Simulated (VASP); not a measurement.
Write an ASE script for VASP 6.6.1 that does the following.

* Task: single point
* Functional: PBE
* Potentials or basis: VASP PAW PBE potentials, release 64 (Sn_d, S)
* Cutoff: 520 eV
* k mesh: 8 × 8 × 3
* Occupations: gaussian, width 0.05 eV
* Spin: no spin polarisation
* Further INCAR settings: ALGO = Normal; EDIFF = 1.00e-06

The structure of SnS2 lies in SnS2.xyz:

```xyz
6
Lattice="3.6758468805 0.0000000000 0.0000000000 -1.8379234402 3.1833767789 0.0000000000 0.0000000000 0.0000000000 12.3389486200" Properties=species:S:1:pos:R:3 pbc="T T T"
Sn     1.8379234405      1.0611255929      1.5424928307
Sn    -0.0000000002      2.1222511860      7.7119671407
S      0.0000000000      0.0000000000      6.2507609591
S      0.0000000000      0.0000000000      0.0812866491
S     -0.0000000002      2.1222511860      3.0033509306
S      1.8379234405      1.0611255929      9.1728252406
```

Measurements of this composition are mostly on another form, of space group No. 164.

The input as run:

run.py

```python
from ase.calculators.vasp import Vasp
from ase.dft.bandgap import bandgap
from ase.io import read

atoms = read('SnS2.xyz')
calc = Vasp(
    directory='calc',
    xc='pbe',
    pp='PBE',
    setups='materialsproject',
    prec='Accurate',
    encut=520,
    ediff=1e-06,
    ismear=0,
    sigma=0.05,
    lreal=False,
    lasph=True,
    nelm=60,
    algo='Normal',
    isif=2,
    lwave=False,
    lcharg=True,
    lelf=True,
    lvhar=True,
    kpts=[8, 8, 3],
    gamma=True,
)
atoms.calc = calc

print('energy (eV):', atoms.get_potential_energy())
print('free energy (eV):', atoms.get_potential_energy(force_consistent=True))
print('forces (eV/A):')
print(atoms.get_forces())
print('stress (eV/A^3, Voigt):', atoms.get_stress())
print('Fermi level (eV):', calc.get_fermi_level())
gap, top, bottom = bandgap(calc)
print('band gap (eV):', gap, 'from (spin, k, band)', top, 'to', bottom)
```

Potentials or basis: VASP PAW PBE potentials, release 64 (Sn_d, S).

Command:

```console
$ python run.py
```

Results of the run:

| Item | Value |
| --- | --- |
| Pressure | 2.1 GPa |
| Largest force | 0.226 eV/Å |
| Band gap on the k mesh | 1.42 eV, indirect (least direct gap 1.63 eV) |

Caveat: spin-orbit coupling is left out, which moves the levels of the heavy elements; an odd mesh through Γ misses points on the zone boundary, where band edges often lie; this functional lacks dispersion, which binds the layers, so the pressure and a relaxed spacing across them are unreliable.

It took 62 s on 1 thread of Intel(R) Xeon(R) Platinum 8375C CPU @ 2.90GHz (Ice Lake), with other jobs on the host, peak memory 0.29 GiB.
